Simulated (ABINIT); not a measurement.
# HgS (Fm-3m) in ABINIT: notebook, part 2 of 2

ABINIT 10.8.3 (patched build).

### 3 Single point, LDA

Input file run.abi:

```
# Pseudopotentials
pp_dirpath "./"
pseudos "Hg.LDA_PW-JTH.xml, S.LDA_PW-JTH.xml"

# Structure
acell 7.4582533622 7.4582533622 7.4582533622
rprim
     0.0000000000     0.7071067812     0.7071067812
     0.7071067812     0.0000000000     0.7071067812
     0.7071067812     0.7071067812     0.0000000000
ntypat 2
znucl 80 16
natom 2
typat 1 2
xcart
     0.0000000000     0.0000000000     0.0000000000
     2.7907650000     2.7907650000     2.7907650000 Angstrom

# Plane-wave basis
ecut 20.0
pawecutdg 40.0

# k points
kptopt 1
ngkpt 5 5 5
nshiftk 1
shiftk 0.0 0.0 0.0

# Exchange and correlation
ixc 7

# Bands and occupations
nband 13
occopt 3
tsmear 0.00183747

# SCF cycle
nstep 100
tolvrs 1.0e-9

# Output
iomode 3
prtwf 0
prteig 0
prtebands 0
enunit 2
prtden 1
prtvha 1
prtvclmb 1
prtpot 1
```

Potentials or basis: JTH PAW LDA v2.0.

The run is started by

```
$ abinit run.abi > log 2>&1
```

Results (log left out):

* Free energy: -1435.6139 eV
* Pressure: -6.7 GPa
* Band gap on the k mesh: none (metal or under the smearing width)
* Valence electrons inside the program's atomic spheres: Hg 9.87; S 3.47

Levels at points of the mesh, in eV from the Fermi level:
```tsv
k point	band 6	band 7	band 8	band 9	band 10	band 11	band 12	band 13
(0.00, 0.00, 0.00)	-6.24	-1.26	-1.26	-1.26	-1.14	9.43	9.43	9.43
```

Caveat: the k mesh is coarse (spacing up to 0.39 Å⁻¹), so the values aren't converged. The run has no spin-orbit coupling, so splittings on Hg are missing.

### 4 Single point, r2SCAN

Input file run.abi:

```
# Pseudopotentials
pp_dirpath "./"
pseudos "Hg.GGA_PBE-JTH.xml, S.GGA_PBE-JTH.xml"

# Structure
acell 3.9467377124 3.9467377124 3.9467377124 Angstrom
rprim
     0.0000000000     0.7071067812     0.7071067812
     0.7071067812     0.0000000000     0.7071067812
     0.7071067812     0.7071067812     0.0000000000
ntypat 2
znucl 80 16
natom 2
typat 1 2
xcart
     0.0000000000     0.0000000000     0.0000000000
     5.2737815282     5.2737815282     5.2737815282

# Plane-wave basis
ecut 24.0
pawecutdg 46.0

# k points
kptopt 1
ngkpt 3 3 3
nshiftk 1
shiftk 0.0 0.0 0.0

# Exchange and correlation
ixc -497498
usekden 1
pawxcdev 0

# Bands and occupations
nband 13
occopt 3
tsmear 0.05 eV

# SCF cycle
nstep 100
tolvrs 1.0e-7

# Output
iomode 3
prtwf 0
prtden 0
prteig 0
prtebands 0
enunit 1
```

Potentials or basis: JTH PAW PBE v2.0.

The run is started by

```
$ abinit run.abi > log 2>&1
```

run.abo:

```text
.Version 10.8.3 of ABINIT
 Symmetries : space group Fm -3 m (#225); Bravais cF (face-center cubic)
================================================================================
 Values of the parameters that define the memory need of the present run
     intxc =       0    ionmov =       0      iscf =      17    lmnmax =      18
     lnmax =       6     mgfft =      36  mpssoang =       3    mqgrid =    3001
     natom =       2  nloc_mem =       2    nspden =       1   nspinor =       1
    nsppol =       1      nsym =      48    n1xccc =       1    ntypat =       2
    occopt =       3   xclevel =       2
       mpw =        1652          nfft =       46656          nkpt =           4
 PAW method is used; the additional fine FFT grid is defined by:
   mgfftf=        48    nfftf =    110592
================================================================================
================================================================================

--------------------------------------------------------------------------------
------------- Echo of variables that govern the present computation ------------
--------------------------------------------------------------------------------
 -outvars: echo values of preprocessed input variables --------
            acell      7.4582533672E+00  7.4582533672E+00  7.4582533672E+00 Bohr
              amu      2.00590000E+02  3.20660000E+01
             ecut      2.40000000E+01 Hartree
           enunit           1
              ixc     -497498
         kptrlatt        3    0    0      0    3    0      0    0    3
          kptrlen      2.23747601E+01
            natom           2
[... 218 lines left out ...]
internal            :  1.99860774698699E-01
'-kT*entropy'       : -5.10189323756531E-04
total_energy_dc     :  1.99350585374943E-01
total_energy_dc_eV  :  5.42460577699997E+00
...

--- !EnergyTermsWithPAWCore
iteration_state     : {dtset: 1, }
comment             : 'Components of total free energy, including PAW core contributions'
Total energy        : -2.00225957789278E+04
Total energy DC     : -2.00225955448119E+04
Total energy (eV)   : -5.44842587387553E+05
Total energy DC (eV): -5.44842581016936E+05
...

 Cartesian components of stress tensor (hartree/bohr^3)
  sigma(1 1)= -1.79036494E-05  sigma(3 2)=  0.00000000E+00
  sigma(2 2)= -1.79036494E-05  sigma(3 1)=  0.00000000E+00
  sigma(3 3)= -1.79036494E-05  sigma(2 1)=  0.00000000E+00

-Cartesian components of stress tensor (GPa)         [Pressure=  5.2674E-01 GPa]
- sigma(1 1)= -5.26743551E-01  sigma(3 2)=  0.00000000E+00
- sigma(2 2)= -5.26743551E-01  sigma(3 1)=  0.00000000E+00
- sigma(3 3)= -5.26743551E-01  sigma(2 1)=  0.00000000E+00

== END DATASET(S) ==============================================================
================================================================================

 -outvars: echo values of variables after computation  --------
            acell      7.4582533672E+00  7.4582533672E+00  7.4582533672E+00 Bohr
           etotal      1.9935058537E-01
            fcart     -0.0000000000E+00 -0.0000000000E+00 -0.0000000000E+00
                      -0.0000000000E+00 -0.0000000000E+00 -0.0000000000E+00
            rprim      0.0000000000E+00  7.0710678120E-01  7.0710678120E-01
                       7.0710678120E-01  0.0000000000E+00  7.0710678120E-01
                       7.0710678120E-01  7.0710678120E-01  0.0000000000E+00
           strten     -1.7903649380E-05 -1.7903649380E-05 -1.7903649380E-05
                       0.0000000000E+00  0.0000000000E+00  0.0000000000E+00
           xangst      0.0000000000E+00  0.0000000000E+00  0.0000000000E+00
                       2.7907650001E+00  2.7907650001E+00  2.7907650001E+00
             xred      0.0000000000E+00  0.0000000000E+00  0.0000000000E+00
                       5.0000000000E-01  5.0000000000E-01  5.0000000000E-01
 Calculation completed.
```

Results:

* Free energy: 5.4246 eV
* Pressure: 0.5 GPa
* Band gap on the k mesh: none (metal or under the smearing width)
* Valence electrons inside the program's atomic spheres: Hg 9.85; S 3.52

Levels at points of the mesh, in eV from the Fermi level:
| k point | band 6 | band 7 | band 8 | band 9 | band 10 | band 11 | band 12 | band 13 |
| --- | --- | --- | --- | --- | --- | --- | --- | --- |
| (0.00, 0.00, 0.00) | -6.50 | -1.11 | -1.11 | -1.11 | -0.51 | 10.09 | 10.09 | 10.09 |

Caveat: the k mesh is coarse (spacing up to 0.65 Å⁻¹), so the values aren't converged; totals of a meta-GGA on PAW files have another zero than those of a GGA; the PAW data sets were made with another functional, which shifts forces and pressure a little. Spin-orbit coupling is left out, which matters for the levels of Hg.

### 5 The runs side by side

```csv
level,potentials or basis,k mesh,cutoff (eV),fine-grid cutoff,mesh quality,gap on the mesh (eV),pressure (GPa)
LDA,JTH PAW LDA v2.0,6 × 6 × 6,544,1088.46 eV,not flagged,none,-6.9
LDA,JTH PAW LDA v2.0,5 × 5 × 5,544,1088.46 eV,coarse,none,-6.7
r2SCAN,JTH PAW PBE v2.0,3 × 3 × 3,653,1251.72 eV,coarse,none,0.5
```

Alike in all rows: task single point; no spin polarisation; cell as given; smearing fermi-dirac 0.05 eV.

Caveats: some runs use coarse meshes; totals of a meta-GGA on PAW files have another zero than those of a GGA (some runs); the PAW data sets were made with another functional, which shifts forces and pressure a little (some runs).

Absolute energies hang on the potentials; compare differences alone.
